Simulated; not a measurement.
A run of the program is set up as follows.

Contents of input.yaml:

```yaml
crystal:
  lattice:
    - [5.26, 0.0, 0.0]
    - [0.0, 5.068, 0.0]
    - [0.0, 0.0, 5.077]
  atoms:
    - { symbol: Zr, position: [0.53, 0.733, 0.25] }
    - { symbol: Zr, position: [0.47, 0.267, 0.75] }
    - { symbol: Zr, position: [0.03, 0.267, 0.25] }
    - { symbol: Zr, position: [0.97, 0.733, 0.75] }
    - { symbol: O, position: [0.729, 0.463, 0.5] }
    - { symbol: O, position: [0.271, 0.537, 0.0] }
    - { symbol: O, position: [0.229, 0.537, 0.5] }
    - { symbol: O, position: [0.771, 0.463, 0.0] }
    - { symbol: O, position: [0.861, 0.932, 0.394] }
    - { symbol: O, position: [0.139, 0.068, 0.894] }
    - { symbol: O, position: [0.361, 0.068, 0.394] }
    - { symbol: O, position: [0.639, 0.932, 0.894] }
hamiltonian:
  xc: pbe
  pseudopotentials: { kind: nc, accuracy: standard }
kpoints:
  mp_grid: { grid: [5, 5, 5] }
  band_path:
    path:
      - [[0.0, 0.0, 0.0], [0.0, 0.5, 0.0], [0.0, 0.5, 0.5], [0.0, 0.0, 0.5], [0.0, 0.0, 0.0], [0.5, 0.0, 0.0], [0.5, 0.5, 0.0], [0.5, 0.5, 0.5], [0.5, 0.0, 0.5], [0.5, 0.0, 0.0]]
      - [[0.0, 0.0, 0.5], [0.5, 0.0, 0.5]]
      - [[0.5, 0.5, 0.0], [0.0, 0.5, 0.0]]
      - [[0.0, 0.5, 0.5], [0.5, 0.5, 0.5]]
    npoints: 10
scf:
  occupations: { method: fermi_dirac, width: 0.05 }
  n_extra_bands: 30
output:
  forces: true
  stress: true
  eigenvalues: true
  fatbands: false
  write_density: true
  write_potential: true
  elf: true
  volumetric_format: npy
```

Potentials or basis: PseudoDojo standard (PBE files).

Launch:

```bash
$ dft run input.yaml --threads 4 --pin off --max-ram 11264MiB --backend cpu --events-out ev --progress --plain --runs-dir out
```

(1) What does it give for the band gap on the k mesh?

(2) Predict the pressure.

(3) What does it give for the band gap along the path?

Results:

(1) 3.89 eV, indirect (least direct gap 4.08 eV).

(2) 5.8 GPa.

(3) 3.89 eV, indirect (least direct gap 4.00 eV).

Cost: the PBE band structure behind this (12 atoms in its input) needed 80 s of wall time on 4 threads of Intel Xeon Platinum 8259CL (Skylake/Cascade Lake), with a peak memory of 3.5 GiB. The host was shared with other jobs. The program was a development build.
